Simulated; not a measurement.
Method: DFT, PBE, PAW with the program's default frozen-core files, scalar-relativistic.

Each compound is held at the geometry listed; prototypes and MP cells needn't be known phases (conventional cell, sites, settings):

SrHg: Pm-3m, a = 3.95 Å, b = 3.95 Å, c = 3.95 Å, α = 90.00°, β = 90.00°, γ = 90.00°; Sr 1b (0.500 0.500 0.500), Hg 1a (0.000 0.000 0.000); COD 1523313, reported; 8×8×8 k mesh, smearing 0.08 eV, no spin
Sr2N: R-3m, a = 3.76 Å, b = 3.76 Å, c = 19.59 Å, α = 90.00°, β = 90.00°, γ = 120.00°; Sr 6c (0.000 0.000 0.264), N 3a (0.000 0.000 0.000); COD 1535927, reported; 8×8×8 k mesh, smearing 0.03 eV, no spin
SrCd2Sb2: P-3m1, a = 4.71 Å, b = 4.71 Å, c = 7.82 Å, α = 90.00°, β = 90.00°, γ = 120.00°; Sr 1a (0.000 0.000 0.000), Cd 2d (0.333 0.667 0.631), Sb 2d (0.333 0.667 0.251); COD 7221362, reported; 9×9×5 k mesh, smearing 0.03 eV, no spin
SrAl2H2: P-3m1, a = 4.53 Å, b = 4.53 Å, c = 4.72 Å, α = 90.00°, β = 90.00°, γ = 120.00°; Sr 1a (0.000 0.000 0.000), Al 2d (0.333 0.667 0.459), H 2d (0.333 0.667 0.098); COD 1521079, reported; 5×5×4 k mesh, smearing 0.03 eV, no spin

Semilocal functionals give too small gaps and can close them; gaps under 0.4 eV may also close off the mesh.

No spin–orbit coupling, which matters for the heavy atoms here.

The table gives the Bader charge on Sr.

```json
{"compound": "SrHg (Pm-3m)", "charge": "+1.23 e", "gap": "none"}
{"compound": "Sr2N (R-3m)", "charge": "+0.95 e", "gap": "none"}
{"compound": "SrCd2Sb2 (P-3m1)", "charge": "+1.36 e", "gap": "0.05 eV"}
{"compound": "SrAl2H2 (P-3m1)", "charge": "+1.40 e", "gap": "none"}
```

Timing: 4 timed runs behind this (inputs of 2 to 5 atoms) took 10 to 67 s of wall time each, on 1 to 2 threads (processor not recorded). The program was a development build.
